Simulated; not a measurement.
A run of the program:

The input input.yaml:

```yaml
crystal:
  lattice:
    - [0.0, 2.8304, 2.8304]
    - [2.8304, 0.0, 2.8304]
    - [2.8304, 2.8304, 0.0]
  atoms:
    - { symbol: As, position: [0.75, 0.75, 0.75] }
    - { symbol: Al, position: [0.0, 0.0, 0.0] }
kpoints:
  mp_grid: { grid: [8, 8, 8] }
scf:
  occupations: { method: fermi_dirac, width: 0.05 }
hamiltonian:
  xc: pbesol
  dispersion: d3bj
  pseudopotentials: { kind: all_electron, lapw: { basis_error: 0.001 } }
output:
  forces: true
  stress: true
relax:
  f_tol: 0.01
  max_steps: 60
  cell: {}
```

Potentials or basis: all-electron LAPW, scalar-relativistic.

Launch:

```console
$ dft run input.yaml --threads 1 --pin off --max-ram 3072MiB --backend cpu --events-out ev --progress --plain --runs-dir out
```

Hardware: 1 thread of Arm Neoverse V2, with other jobs on the host.

Task: Estimate the wall time of this run.

Result: Run time: 19 s on 1 thread of Arm Neoverse V2, on a shared host, peak memory 0.28 GiB. Counts: scf iterations 16, plane waves 531, k points 29, bands 21, ion steps 4.
